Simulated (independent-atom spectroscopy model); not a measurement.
Photoelectron survey of SrCoO₃

Material: SrCoO₃, density 5.755 g/cm³ (from a cell in the Crystallography Open Database). Simulated survey. Each area is atoms × Dirac-Hartree-Slater cross section × dipole angular factor (unpolarised light) × TPP-2M mean free path, with flat transmission and tabulated elemental binding energies, so there are no chemical shifts. The TPP-2M gap parameter is set to 0, which shortens the paths if the solid is an insulator. Listed are full shells bound by more than 14 eV, with kinetic energy above 150 eV and area above 1 % of the strongest (a doublet is listed only if both partners pass the cuts on binding and kinetic energy, and then whole if its stronger partner passes 1 %); Auger lines and the 2s levels of N, O and F are left out, and shallow levels are bands in real solids.

Conditions: photon energy 1486.7 eV, 54.7° between source and analyser.

```
binding energy (eV)  assignment  relative intensity
               20.1    Sr 4p3/2                 7.2
               21.6    Sr 4p1/2                 3.7
               38.9       Sr 4s                 4.1
               58.9    Co 3p3/2                17.4
               59.9    Co 3p1/2                 9.0
              101.0       Co 3s                11.0
              134.2    Sr 3d5/2                39.3
              136.0    Sr 3d3/2                27.0
              270.0    Sr 3p3/2                53.6
              280.3    Sr 3p1/2                27.4
              358.7       Sr 3s                21.9
              532.0        O 1s                88.9
              778.1    Co 2p3/2               100.0
              793.2    Co 2p1/2                51.0
              925.1       Co 2s                34.0
```

Question: How do the shares of the listed intensity compare with the atomic fractions?

Answer: Co: 44.9 % of the intensity, 20.0 % of the atoms; Sr: 37.2 % of the intensity, 20.0 % of the atoms; O: 17.9 % of the intensity, 60.0 % of the atoms. Subshell cross sections and mean free paths differ from peak to peak.
